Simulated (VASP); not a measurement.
# CdTe (F-43m) in VASP: a series of runs

The runs below take CdTe through single point, with PBEsol, LDA, r2SCAN, PBE.

Program: VASP 6.6.1. These are calculated values, not measurements. Logs are shortened: lines on timing, memory, paths and dates and some standing lists are left out, and cuts for length are marked.

**The experiment to reproduce.**

From a printed reference work, data compilation, for a bulk crystal of CdTe at 0 K: band gap 1.607 eV.

How close the calculation comes is told below.

## 1. The cell of the first run

It takes space group F-43m (No. 216, cubic). The conventional cell has a = 6.560 Å, b = 6.560 Å, c = 6.560 Å, α = 90.00°, β = 90.00°, γ = 90.00°. Cd (site symmetry -43m) has 4 Te at 2.84 Å within 3.7 Å. Within 3.7 Å of Te (site symmetry -43m) lie 4 Cd at 2.84 Å.

## 2. Single point, PBEsol

File INCAR:

```
PREC     = Accurate       # precision mode
ENCUT    = 500            # plane-wave cutoff, eV
EDIFF    = 1E-6           # SCF threshold, eV
ISMEAR   = 0              # smearing method
SIGMA    = 0.01           # smearing width, eV
LREAL    = False          # projectors in reciprocal space
LASPH    = True           # aspherical terms in the spheres
NELM     = 120            # most SCF steps
ALGO     = Normal         # electronic algorithm
ISIF     = 2              # what is computed and relaxed
LWAVE    = False          # write WAVECAR
LCHARG   = False          # write CHGCAR
GGA      = PS             # functional
NBANDS   = 16             # bands
GGA_COMPAT= False
```

File KPOINTS:

```
Automatic mesh
0
Gamma
  2 2 2
```

File POSCAR:

```
CdTe
1.0
    0.0000000000      3.2799012430      3.2799012430
    3.2799012430      0.0000000000      3.2799012430
    3.2799012430      3.2799012430      0.0000000000
Cd Te
1 1
Direct
    0.0000000000      0.0000000000      0.0000000000
    0.2500000000      0.2500000000      0.2500000000
```

Potentials or basis: VASP PAW PBE potentials, release 64 (Cd, Te).

Command:

```bash
$ cat potpaw_PBE.64/Cd/POTCAR potpaw_PBE.64/Te/POTCAR > POTCAR
$ mpirun -np 1 vasp_std > vasp.out
```

OUTCAR:

```text
PREC = Accurate
   ENCUT = 500
   EDIFF = 1E-6
   ISMEAR = 0
   LREAL = False
   LASPH = True
   NELM = 120
   ISIF = 2
   GGA = PS

 ion  position               nearest neighbor table
   1  0.000  0.000  0.000-   2 2.84   2 2.84   2 2.84   2 2.84
   2  0.250  0.250  0.250-   1 2.84   1 2.84   1 2.84   1 2.84

  LATTYP: Found a face centered cubic cell.
 ALAT       =     6.5598024860

  Lattice vectors:

 A1 = (   0.0000000000,   3.2799012430,   3.2799012430)
 A2 = (   3.2799012430,   0.0000000000,   3.2799012430)
 A3 = (   3.2799012430,   3.2799012430,   0.0000000000)

Analysis of symmetry for initial positions (statically):
[... 5 lines left out ...]
 face centered cubic supercell.

 Subroutine GETGRP returns: Found 24 space group operations
 (whereof 24 operations were pure point group operations)
 out of a pool of 48 trial point group operations.

The static configuration has the point symmetry T_d .

Analysis of symmetry for dynamics (positions and initial velocities):
[... 5 lines left out ...]
 face centered cubic supercell.

 Subroutine GETGRP returns: Found 24 space group operations
 (whereof 24 operations were pure point group operations)
 out of a pool of 48 trial point group operations.

The dynamic configuration has the point symmetry T_d .

 Subroutine INISYM returns: Found 24 space group operations
 (whereof 24 operations are pure point group operations),
 and found     1 'primitive' translations

----------------------------------------------------------------------------------------

                                     Primitive cell

  volume of cell :      70.5687

  direct lattice vectors                    reciprocal lattice vectors
     0.000000000  3.279901243  3.279901243    -0.152443614  0.152443614  0.152443614
     3.279901243  0.000000000  3.279901243     0.152443614 -0.152443614  0.152443614
     3.279901243  3.279901243  0.000000000     0.152443614  0.152443614 -0.152443614

  length of vectors
     4.638480821  4.638480821  4.638480821     0.264040085  0.264040085  0.264040085

  position of ions in fractional coordinates (direct lattice)
     0.000000000  0.000000000  0.000000000
     0.250000000  0.250000000  0.250000000

  ion indices of the primitive-cell ions
   primitive index   ion index
                 1           1
                 2           2

----------------------------------------------------------------------------------------

 KPOINTS: Automatic mesh

Automatic generation of k-mesh.
 Grid dimensions read from file:
 generate k-points for:    2    2    2

 Generating k-lattice:

  Cartesian coordinates                     Fractional coordinates (reciprocal lattice)
    -0.076221807  0.076221807  0.076221807     0.500000000  0.000000000  0.000000000
     0.076221807 -0.076221807  0.076221807     0.000000000  0.500000000  0.000000000
     0.076221807  0.076221807 -0.076221807     0.000000000  0.000000000  0.500000000

  Length of vectors
     0.132020043  0.132020043  0.132020043

  Shift w.r.t. Gamma in fractional coordinates (k-lattice)
     0.000000000  0.000000000  0.000000000

 Subroutine IBZKPT returns following result:
 ===========================================

 Found      3 irreducible k-points:

 Following reciprocal coordinates:
            Coordinates               Weight
  0.000000  0.000000  0.000000      1.000000
  0.500000  0.000000  0.000000      4.000000
  0.500000  0.500000  0.000000      3.000000
   k-points           NKPTS =      3   k-points in BZ     NKDIM =      3   number of bands    NBANDS=     16
   number of dos      NEDOS =    301   number of ions     NIONS =      2
   total plane-waves  NPLWV =  46656
   dimension x,y,z NGX =    36 NGY =   36 NGZ =   36
   dimension x,y,z NGXF=    72 NGYF=   72 NGZF=   72
   ions per type =               1   1
   NGX,Y,Z   is equivalent  to a cutoff of  12.90, 12.90, 12.90 a.u.
   NGXF,Y,Z  is equivalent  to a cutoff of  25.81, 25.81, 25.81 a.u.
 SYSTEM =  unknown system
   PREC   = accura    normal or accurate (medium, high low for compatibility)
   ISTART =      0    job   : 0-new  1-cont  2-samecut
   ICHARG =      2    charge: 1-file 2-atom 10-const
   ISPIN  =      1    spin polarized calculation?
   LNONCOLLINEAR =      F non collinear calculations
   LSORBIT =      F    spin-orbit coupling
   LASPH  =      T    aspherical Exc in radial PAW
   ENCUT  =  500.0 eV  36.75 Ry    6.06 a.u.   8.46  8.46  8.46*2*pi/ulx,y,z
   NELM   =    120;   NELMIN=  2; NELMDL= -5     # of ELM steps
   EDIFF  = 0.1E-05   stopping-criterion for ELM
   LREAL  =      F    real-space projection
   EDIFFG = 0.1E-04   stopping-criterion for IOM
   NSW    =      0    number of steps for IOM
   IBRION =     -1    ionic relax: 0-MD 1-quasi-New 2-CG
   NFREE  =      0    steps in history (QN), initial steepest desc. (CG)
   ISIF   =      2    stress and relaxation
   ISYM   =      2    0-nonsym 1-usesym 2-fastsym
   POTIM  = 0.5000    time-step for ionic-motion
   TEBEG  =    0.0;   TEEND  =   0.0 temperature during run
   PSTRESS=    0.0 pullay stress
   NELECT =      18.0000    total number of electrons
   NUPDOWN=      -1.0000    fix difference up-down
   EMIN   =  10.00;   EMAX   =-10.00  energy-range for DOS
   EFERMI =   0.00;   METHOD = LEGACY
   ISMEAR =     0;   SIGMA  =   0.01  broadening in eV -4-tet -1-fermi 0-gaus
   EFERMI_NEDOS =   21; number of points for ismear=-14 and -15
   IALGO  =     38    algorithm
   IMIX   =      4    mixing-type and parameters
     AMIX     =   0.40;   BMIX     =  1.00
     AMIX_MAG =   1.60;   BMIX_MAG =  1.00
  volume/ion in A,a.u.               =      35.28       238.11
  Fermi-wavevector in a.u.,A,eV,Ry     =   1.038233  1.961976 14.666102  1.077928
  Thomas-Fermi vector in A             =   2.172708
   LORBIT       =      0    0 simple, 1 ext, 2 COOP (PROOUT), +10 PAW based schemes
   GGA     = PS    functional components
   LHFCALC =     F    Hartree Fock is set to
   AEXX    =    0.0000 exact exchange contribution
   IVDW    =     0    specifies the selected vdW correction
   LEPSILON=     F    determine dielectric tensor
   LRPA    =     F    only Hartree local field effects (RPA)
 non-spin polarized calculation
 Gauss-broadening in eV      SIGMA  =   0.01
  energy-cutoff  :      500.00
  volume of cell :       70.57
 maximum number of plane-waves:      1807
 NGX is ok and might be reduce to    36
   NGX = 17   NGY = 17   NGZ = 17

 number of electron      18.0000006 magnetization

 Free energy of the ion-electron system (eV)
  ---------------------------------------------------
  ext. energy  EPLUGINS =         0.00000000
  ---------------------------------------------------
  free energy    TOTEN  =        -4.22376546 eV

  energy without entropy =       -4.22376546  energy(sigma->0) =       -4.22376546

 E-fermi :   2.2940     XC(G=0):  -8.4567

 val. band max:        2.1788877672   @ k =   0.0000   0.0000   0.0000
 cond. band min:       2.5953413638   @ k =   0.0000   0.0000   0.0000
 fundamental gap:      0.4164535967
 Fermi energy:         2.2940204496

 k-point     1 :       0.0000    0.0000    0.0000
  band No.  band energies     occupation
      1      -8.7786      2.00000
      2      -6.3054      2.00000
      3      -6.3054      2.00000
      4      -6.3054      2.00000
      5      -6.0913      2.00000
      6      -6.0913      2.00000
[... 8 lines left out ...]
     15      11.3022      0.00000
     16      11.3022      0.00000

 k-point     2 :       0.5000    0.0000    0.0000
  band No.  band energies     occupation
      1      -8.4169      2.00000
      2      -6.2519      2.00000
      3      -6.2519      2.00000
      4      -6.0820      2.00000
      5      -6.0820      2.00000
      6      -5.7152      2.00000
[... 8 lines left out ...]
     15      12.2126      0.00000
     16      12.2126      0.00000

 k-point     3 :       0.5000    0.5000    0.0000
  band No.  band energies     occupation
      1      -8.3105      2.00000
      2      -6.1763      2.00000
      3      -6.1651      2.00000
      4      -6.1651      2.00000
      5      -6.0639      2.00000
      6      -5.5661      2.00000
[... 8 lines left out ...]
     15      12.8127      0.00000
     16      13.5096      0.00000

------------------------ aborting loop because EDIFF is reached ----------------------------------------

  FORCE on cell =-STRESS in cart. coord.  units (eV):
  Direction    XX          YY          ZZ          XY          YZ          ZX
  --------------------------------------------------------------------------------------
  -------------------------------------------------------------------------------------
  Total        1.0553604      1.0553604      1.0553604     -0.0000000     -0.0000000      0.0000000
  in kB       23.9606757     23.9606757     23.9606757     -0.0000000     -0.0000000      0.0000000
  external PRESSURE =      23.9606757 kB  Pullay stress =       0.0000000 kB

 VOLUME and BASIS-vectors are now :
 -----------------------------------------------------------------------------
  energy-cutoff  :      500.00
  volume of cell :       70.57
      direct lattice vectors                 reciprocal lattice vectors
     0.000000000  3.279901243  3.279901243    -0.152443614  0.152443614  0.152443614
     3.279901243  0.000000000  3.279901243     0.152443614 -0.152443614  0.152443614
     3.279901243  3.279901243  0.000000000     0.152443614  0.152443614 -0.152443614

 POSITION                                       TOTAL-FORCE (eV/Angst)
 -----------------------------------------------------------------------------------
      0.00000      0.00000      0.00000        -0.000000     -0.000000      0.000000
      1.63995      1.63995      1.63995         0.000000      0.000000     -0.000000
 -----------------------------------------------------------------------------------
    total drift:                                0.000000      0.000000      0.000000

  FREE ENERGIE OF THE ION-ELECTRON SYSTEM (eV)
  ---------------------------------------------------
  free  energy   TOTEN  =        -4.2237654633 eV

  energy  without entropy=       -4.2237654633  energy(sigma->0) =       -4.22376546
```

Run time: 14 s. Hardware: 1 thread of Intel Xeon 8259CL, shared host; peak memory 0.2 GiB.

Results:

```yaml
Free_energy: -4.2238 eV
Pressure: 2.4 GPa
Band_gap_on_the_k_mesh: 0.42 eV, direct
```

Levels at points of the mesh, in eV from the valence-band top:
```
           k point  band 5  band 6  band 7  band 8  band 9  band 10  band 11  band 12  band 13  band 14
(0.00, 0.00, 0.00)   -8.27   -8.27    0.00    0.00    0.00     0.42     4.35     4.35     4.35     7.20
(0.50, 0.00, 0.00)   -8.26   -7.89   -4.40   -0.76   -0.76     1.54     4.95     4.95     6.85     8.41
(0.50, 0.50, 0.00)   -8.24   -7.74   -4.33   -1.82   -1.82     2.41     2.47     8.59     8.75     8.75
```

Caveat: the k points lie up to 0.83 Å⁻¹ apart; the PAW data sets were made with another functional, which shifts forces and pressure a little; spin-orbit coupling is left out, which moves the levels of the heavy elements. PBEsol gaps usually lie below the measured ones, often by a third to a half.

## 3. Single point, LDA

File INCAR:

```
SYSTEM = CdTe
PREC = Accurate
ENCUT = 500
EDIFF = 1E-6
ISMEAR = 0
SIGMA = 0.01
LREAL = .FALSE.
LASPH = .TRUE.
NELM = 120
ALGO = Normal
ISIF = 2
LWAVE = .FALSE.
LCHARG = .FALSE.
NBANDS = 16
GGA_COMPAT = .FALSE.
```

File KPOINTS:

```
Automatic mesh
0
G
  4 4 4
  0 0 0
```

POSCAR is that of step 2.

Potentials or basis: VASP PAW LDA potentials, release 64 (Cd, Te).

Command:

```bash
$ cat potpaw_LDA.64/Cd/POTCAR potpaw_LDA.64/Te/POTCAR > POTCAR
$ mpirun -np 1 vasp_std > vasp.out
```

Wall time 14 s (1 thread of Intel Xeon 8259CL, shared host); peak memory 0.17 GiB.

It converged, with:

| Quantity | Value |
| --- | --- |
| Free energy | -5.9482 eV |
| Pressure | -2.3 GPa |
| Band gap on the k mesh | 0.42 eV, direct |

Levels at points of the mesh, in eV from the valence-band top:
| k point | band 6 | band 7 | band 8 | band 9 | band 10 | band 11 | band 12 | band 13 |
| --- | --- | --- | --- | --- | --- | --- | --- | --- |
| (0.00, 0.00, 0.00) | -7.97 | 0.00 | 0.00 | 0.00 | 0.42 | 4.50 | 4.50 | 4.50 |
| (0.50, 0.00, 0.00) | -7.65 | -4.31 | -0.74 | -0.74 | 1.60 | 5.08 | 5.08 | 6.80 |
| (0.50, 0.50, 0.00) | -7.52 | -4.22 | -1.78 | -1.78 | 2.49 | 2.54 | 8.43 | 8.78 |

Caveat: spin-orbit coupling is left out, which moves the levels of the heavy elements.

## 4. Single point, r2SCAN

POSCAR is that of step 3.

File INCAR.step1:

```
ALGO     = Normal         # electronic algorithm
EDIFF    = 1E-5           # SCF threshold, eV
ENCUT    = 550            # plane-wave cutoff, eV
GGA      = PE             # functional
GGA_COMPAT= F            
ISMEAR   = 0              # smearing method
LASPH    = T              # aspherical terms in the spheres
LCHARG   = F              # write CHGCAR
LREAL    = F              # projectors in reciprocal space
LWAVE    = T              # write WAVECAR
NBANDS   = 16             # bands
NELM     = 120            # most SCF steps
PREC     = Accurate       # precision mode
SIGMA    = 0.01           # smearing width, eV
```

File INCAR.step2:

```
ALGO     = Normal         # electronic algorithm
EDIFF    = 1E-6           # SCF threshold, eV
ENCUT    = 550            # plane-wave cutoff, eV
GGA_COMPAT= F            
ISIF     = 2              # what is computed and relaxed
ISMEAR   = 0              # smearing method
ISTART   = 1            
LASPH    = T              # aspherical terms in the spheres
LCHARG   = F              # write CHGCAR
LMIXTAU  = T            
LREAL    = F              # projectors in reciprocal space
LWAVE    = F              # write WAVECAR
METAGGA  = R2SCAN         # meta-GGA
NBANDS   = 16             # bands
NELM     = 120            # most SCF steps
PREC     = Accurate       # precision mode
SIGMA    = 0.01           # smearing width, eV
```

File KPOINTS:

```
k-points
0
Gamma
  4 4 4
```

Potentials or basis: VASP PAW PBE potentials, release 64 (Cd, Te).

Command:

```bash
$ cat potpaw_PBE.64/Cd/POTCAR potpaw_PBE.64/Te/POTCAR > POTCAR
$ cp INCAR.step1 INCAR
$ mpirun -np 1 vasp_std > vasp.out
$ cp INCAR.step2 INCAR
$ mpirun -np 1 vasp_std > vasp.out
```

Run time: 89 s. Hardware: 1 thread of Intel Xeon 8259CL, shared host; peak memory 0.22 GiB.

Results (log left out):

```yaml
Free_energy: -46.5948 eV
Pressure: 0.2 GPa
Band_gap_on_the_k_mesh: 1.15 eV, direct
```

Levels at points of the mesh, in eV from the valence-band top:
| k point | band 6 | band 7 | band 8 | band 9 | band 10 | band 11 | band 12 | band 13 |
| --- | --- | --- | --- | --- | --- | --- | --- | --- |
| (0.00, 0.00, 0.00) | -8.22 | 0.00 | 0.00 | 0.00 | 1.15 | 5.04 | 5.04 | 5.04 |
| (0.50, 0.00, 0.00) | -7.87 | -4.30 | -0.74 | -0.74 | 2.18 | 5.59 | 5.59 | 7.37 |
| (0.50, 0.50, 0.00) | -7.72 | -4.18 | -1.79 | -1.79 | 2.94 | 2.98 | 9.25 | 9.62 |

Caveat: the PAW data sets were made with another functional, which shifts forces and pressure a little; spin-orbit coupling is left out, which moves the levels of the heavy elements.

## 5. Single point, PBE

File INCAR:

```
ALGO = Normal
EDIFF = 1E-6
ENCUT = 500
GGA = PE
GGA_COMPAT = False
ISIF = 2
ISMEAR = 0
LASPH = True
LCHARG = False
LREAL = False
LWAVE = False
NBANDS = 16
NELM = 120
PREC = Accurate
SIGMA = 0.01
```

File KPOINTS:

```
k-points
0
Gamma
  6 6 6
```

POSCAR is that of step 4.

Command:

```bash
$ cat potpaw_PBE.64/Cd/POTCAR potpaw_PBE.64/Te/POTCAR > POTCAR
$ mpirun -np 1 vasp_std > vasp.out
```

Run time: 33 s. Hardware: 1 thread of Intel Xeon 8259CL, shared host; peak memory 0.21 GiB.

The run converged. Its results:

| Quantity | Value |
| --- | --- |
| Free energy | -4.7998 eV |
| Pressure | 1.1 GPa |
| Band gap on the k mesh | 0.66 eV, direct |

Levels at points of the mesh, in eV from the valence-band top:
```csv
k point,band 6,band 7,band 8,band 9,band 10,band 11,band 12,band 13
"(0.00, 0.00, 0.00)",-7.94,0.00,0.00,0.00,0.66,4.62,4.62,4.62
"(0.50, 0.00, 0.00)",-7.61,-4.22,-0.72,-0.72,1.78,5.20,5.20,7.05
"(0.50, 0.50, 0.00)",-7.49,-4.14,-1.74,-1.74,2.67,2.68,8.65,8.95
```

Caveat: spin-orbit coupling is left out, which moves the levels of the heavy elements.

## 6. Overview

| level | potentials or basis | k mesh | cutoff (eV) | gap on the mesh (eV) | pressure (GPa) |
| --- | --- | --- | --- | --- | --- |
| PBEsol | VASP PAW PBE potentials, release 64 (Cd, Te) | 2 × 2 × 2 | 500 | 0.42 | 2.4 |
| LDA | VASP PAW LDA potentials, release 64 (Cd, Te) | 4 × 4 × 4 | 500 | 0.42 | -2.3 |
| r2SCAN | VASP PAW PBE potentials, release 64 (Cd, Te) | 4 × 4 × 4 | 550 | 1.15 | 0.2 |
| PBE | VASP PAW PBE potentials, release 64 (Cd, Te) | 6 × 6 × 6 | 500 | 0.66 | 1.1 |

Alike in all rows: task single point; no spin polarisation; cell as given; smearing gaussian 0.01 eV.

Caveats: some runs use coarse meshes; spin-orbit coupling is left out, which moves the levels of the heavy elements; the PAW data sets were made with another functional, which shifts forces and pressure a little (some runs).

Absolute energies hang on the potentials; compare differences alone.

## 7. Comparison with measurements

Step 3. A measured gap of CdTe is 1.607 eV (0 K; a printed reference work, data compilation); the calculated 0.42 eV misses it by -1.18 eV. So large a miss can be the level of theory's own, or it may mean another phase, state or a wrong row. Spin-orbit coupling on Cd, Te is left out. The value is that of LDA, without temperature or zero-point motion. Semilocal functionals fall short of measured gaps as a rule.

Step 4. A measured gap of CdTe is 1.607 eV (0 K; a printed reference work, data compilation); the calculated 1.15 eV misses it by -0.46 eV. Spin-orbit coupling on Cd, Te is left out. The value is that of r2SCAN, without temperature or zero-point motion.

Step 5. Against the measured gap of CdTe, 1.607 eV (0 K; a printed reference work, data compilation), the calculated 0.66 eV is off by -0.95 eV. Spin-orbit coupling on Cd, Te is left out. The value is that of PBE, without temperature or zero-point motion. Semilocal functionals fall short of measured gaps as a rule.
